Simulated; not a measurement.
Level of theory: DFT LDA, scalar-relativistic, plane waves, PAW. Cutoff 420 eV, Γ-centred k meshes of 216 to 4536 points, fixed occupations in insulators, in metals Fermi–Dirac smearing of 0.15 eV (Gaussian, 0.2 eV, where magnetic), no spin polarisation. Some cells are trial structures made by swapping elements. Values of metals depend on mesh and smearing. Spin–orbit coupling is left out. Each crystal stands at its own equilibrium volume, in the symmetry named.

Question: Order these crystals by the highest optical frequency at Γ (without the LO field), lowest first.
A. BeAu (P2_13, 8 atoms in the cell, 12.3 Å³/atom, Be next to 7 Au)
B. TaP (P-6m2, 2 atoms in the cell, 15.2 Å³/atom, Ta next to 6 P)
C. Ti3Si (P6_3/mmc, 8 atoms in the cell, 14.7 Å³/atom, Si next to 12 Ti)
D. AlN (F-43m, 2 atoms in the cell, 10.2 Å³/atom, Al next to 4 N)
E. CrB2 (P6/mmm, 3 atoms in the cell, 7.2 Å³/atom, Cr next to 12 B)

Answer: C (329 cm⁻¹), B (372 cm⁻¹), A (421 cm⁻¹), D (664 cm⁻¹), E (948 cm⁻¹).

Timing: 5 timed runs behind this (LDA phonon) took 4.7 s to 7.1 min of wall time each (median 2.5 min), on 1 to 4 threads of various AMD EPYC, Arm Neoverse and Intel Xeon processors (where recorded). Some hosts were shared, and the program was a development build.
